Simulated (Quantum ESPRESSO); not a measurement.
Set up this calculation in Quantum ESPRESSO 7.5, as the native input.

```yaml
Task: single point
Functional: PBEsol
Potentials_or_basis: SSSP 1.3 efficiency PBE
Cutoff: 748 eV
Density_cutoff: 5987 eV
k_mesh: 7 × 7 × 7
Occupations: fermi-dirac, width 0.05 eV
Spin: collinear spin, ferromagnetic start
Starting_moments: "[0.0, 2.0] μB"
Hubbard_terms: Pr f U = 2 eV
Hubbard_projectors: atomic
Mixing_beta: 0.3
Most_SCF_iterations: 120
SCF_threshold: 4e-10 Ry
```

The system is PrBi.

```
Bi Pr
1.0
     0.00000    3.22400    3.22400
     3.22400    0.00000    3.22400
     3.22400    3.22400    0.00000
Bi Pr
1 1
Direct
  0.50000 0.50000 0.50000
  0.00000 0.00000 0.00000
```

The input as run:

pw.in

```
&CONTROL
  calculation = 'scf'
  prefix = 'pwscf'
  outdir = './tmp'
  pseudo_dir = './pseudo'
  tprnfor = .true.
  tstress = .true.
  disk_io = 'nowf'
/
&SYSTEM
  ibrav = 0
  A = 4.55942453
  nat = 2
  ntyp = 2
  ecutwfc = 55
  ecutrho = 440
  nbnd = 24
  input_dft = 'pbesol'
  occupations = 'smearing'
  smearing = 'fd'
  degauss = 0.00367493
  nspin = 2
  starting_magnetization(1) = 0
  starting_magnetization(2) = 0.1538
/
&ELECTRONS
  conv_thr = 4d-10
  electron_maxstep = 120
  mixing_beta = 0.3
/
ATOMIC_SPECIES
Bi   208.9804 Bi_pbe_v1.uspp.F.UPF
Pr   140.9077 Pr.paw.z_13.atompaw.wentzcovitch.v1.2.upf
CELL_PARAMETERS alat
   0.0000000000    0.7071067804    0.7071067804
   0.7071067804    0.0000000000    0.7071067804
   0.7071067804    0.7071067804    0.0000000000
ATOMIC_POSITIONS alat
Bi     0.7071067804    0.7071067804    0.7071067804
Pr     0.0000000000    0.0000000000    0.0000000000
K_POINTS automatic
7 7 7 0 0 0
HUBBARD {atomic}
U Pr-4f 2.0
```

Potentials or basis: SSSP 1.3 efficiency PBE.

The run is started by

```console
$ OMP_NUM_THREADS=1 pw.x -in pw.in > pw.out
```

It gave:

The pressure is -0.8 GPa. The band gap on the k mesh is none (metal or under the smearing width), the net moment is 2.03 μB per cell and the absolute moment is 2.24 μB per cell. The site moments are Bi -0.08; Pr +2.08 μB and the valence electrons inside the program's atomic spheres are Bi 13.41; Pr 10.64.

Caveat: the potentials were made for another functional, which shifts forces and pressure; the magnetic or orbital state may not be the lowest; spin-orbit coupling is left out, which moves the levels of the heavy elements.

Run time: 4.4 min on 1 thread of Arm Neoverse V1, on a shared host, peak memory 0.77 GiB.
